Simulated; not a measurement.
Runs of the program on BiClO. The structure is tetragonal, space group P4/nmm (No. 129). Conventional cell: a = 3.886 Å, b = 3.886 Å, c = 7.349 Å, α = 90.00°, β = 90.00°, γ = 90.00°. Bi (site symmetry 4mm) has 4 O at 2.31 Å as nearest neighbours. Cl (site symmetry 4mm) is surrounded by 5 Bi at 3.06 to 3.50 Å and 4 O at 3.24 Å and 4 Cl at 3.50 Å. O (site symmetry -4m2) has 4 Bi at 2.31 Å as nearest neighbours.

```tsv
task	level	spin	cell	k mesh	points for each segment of the path	gap on the mesh (eV)	pressure (GPa)	relaxed volume (Å³/atom)	largest force (eV/Å)
band structure	PBE	SOC, no magnetisation	as given	5 × 5 × 3	14	2.42	4.5	-	0.46
band structure	revPBE	off	as given	7 × 7 × 4	14	2.70	(a)	-	0.41
relaxation of cell and atoms	LDA	off	relaxed	7 × 7 × 4	-	2.55	0.0	(c)	-
relaxation of cell and atoms	revPBE	off	relaxed	7 × 7 × 4	-	2.76	0.0	24.91	0.01
band structure	BLYP	off	as given	7 × 7 × 4	14	2.74	8.6	-	(b)
band structure	LDA	off	as given	7 × 7 × 4	14	2.49	-3.1	-	0.12
```

Alike in all rows: potentials or basis built-in PAW; cutoff (eV) 420; smearing fermi-dirac 0.05 eV.

**Question.** Fill in the values left out.

**Answer.** (a) 6.3; (b) 0.57; (c) 17.72.

Caveats: spin-orbit coupling is left out, which as a rule narrows the gap of such compounds by several tenths of an eV (some runs); the PAW data sets come from PBE, with cores solved anew for the run's functional, which leaves a small shift of forces and pressure (some runs); odd divisions of the mesh miss points on the zone boundary, where band edges often lie, so the gap on the mesh can be too wide (some runs); the plane-wave basis is chosen anew once the cell has moved, so the energies of steps on either side of that aren't comparable (some runs); the k mesh misses the band edges, so the gap on the mesh is wider than the one along the path (some runs); the volume moved by over 15 % (some runs); this functional lacks dispersion, which binds the layers, so the pressure and a relaxed spacing across them are unreliable, and here the layers came unbound (some runs).

A k mesh can miss the band edges, and rows without SOC leave out spin-orbit coupling on Bi.

Wall-clock times with 6 atoms in the input: LDA band structure, 22 s; BLYP band structure, 22 s; revPBE band structure, 31 s; LDA cell relaxation, 56 s; PBE band structure with spin-orbit coupling, 3.3 min; revPBE cell relaxation, 3.5 min. They ran on 2 threads of Intel Xeon at 2.5 GHz (Skylake/Cascade Lake). Launch command: `dft run input.yaml --threads 2 --pin off --max-ram 5632MiB --backend cpu --events-out ev --progress --plain --runs-dir out`. The times give a sense of scale, and aren't a controlled comparison. The hosts were shared, and the program was a development build.
